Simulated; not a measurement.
Ni: a scan of SCF settings

Ni is taken as an experimental structure (space group Fm-3m), 1 atom in the cell. Source: COD entry 9012991, which need not be the ambient phase.

```
Ni
1.0
     0.00000    1.76835    1.76835
     1.76835    0.00000    1.76835
     1.76835    1.76835    0.00000
Ni
1
Direct
  0.00000 0.00000 0.00000
```

Atoms are numbered from 1 in the order listed.

Level of theory: DFT, PBE, PAW, plane waves, scalar-relativistic.

| Item | Value |
| --- | --- |
| Plane-wave cutoff | 420 eV |
| k-point mesh | 15×15×15 (Γ-centred) |
| Occupations | Fermi–Dirac smearing, 0.1 eV |
| Valence electrons | 18 |
| Spin | collinear, starting moments Ni1 2.00 μB |

Site moments are integrals over atomic spheres and don't add up to the total.

The starting density is a sum of atomic densities. β is the mixing step of the charge; the magnetisation has a step of its own, which the program sets unless it is named.

A small moment in a metal is sensitive to the mesh and the smearing. With one magnetic atom in the cell its copies can only be parallel; orders in a larger cell may lie lower. Only one magnetic start was run, with no search, so the state need not be the lowest.

Command:
```sh
dft run input.yaml --threads 2 --pin off --max-ram 5120MiB --backend cpu --events-out ev --progress --plain --runs-dir out
```

Machine: 2 threads of Arm Neoverse V1, with other jobs on the host.

One run per row. The search for lower states is off throughout, and rows that name a mixer don't switch to direct minimisation unless they say so. “A, then B” is a new run with the settings A changed by B. Counts include iterations that the program adds to test a close or to solve more bands, and some failed runs stop two short of their limit.

```tsv
settings	iteration limit	outcome	wall time (s)	result against the default run
default SCF settings	default	converged in 9 iterations	1.9	reference
0 bands beyond the filled ones	60	input refused	0.06	inconsistent input (scf.n_extra_bands): n_bands = 9 cannot host the net starting moment ∣Σ_I m_I∣ = 2.0000 μB: [...]
0 bands beyond the filled ones, then 12 bands beyond the filled ones	60	converged in 9 iterations	2.3	the same free energy
direct minimisation	150	converged in 12 iterations	4.3	the same free energy
linear mixing, β 0.2, Kerker	60	converged in 57 iterations	5.6	the same free energy
density-residual threshold 1e-11 eV	default	converged in 11 iterations	2.1	the same free energy
cutoff 600 eV	default	converged in 9 iterations	2.8	free energy shifted by -2.1 meV/atom
Broyden, β 0.5, history 8, no preconditioner	60	converged in 14 iterations	2.5	the same free energy
Broyden, β 0.5, history 4, no preconditioner	60	converged in 14 iterations	2.4	the same free energy
k-point mesh 8x8x8	60	converged in 9 iterations	0.67	free energy shifted by -1.3 meV/atom, pressure -2.4 GPa against -2.6, moments Ni1 0.73 μB against Ni1 0.68
Anderson, β 0.5, history 2, no preconditioner	60	converged in 18 iterations	2.7	the same free energy
```

With the default settings (MSR1 mixing, preconditioner none) the run converges, spin-polarised, site moments Ni1 0.68 μB, total 0.64 μB per cell, no gap on the k-mesh. At the default threshold and band count the same state takes 9 iterations at best (“default SCF settings”) and 57 at worst (“linear mixing, β 0.2, Kerker”). 1 of 11 runs gave no result.
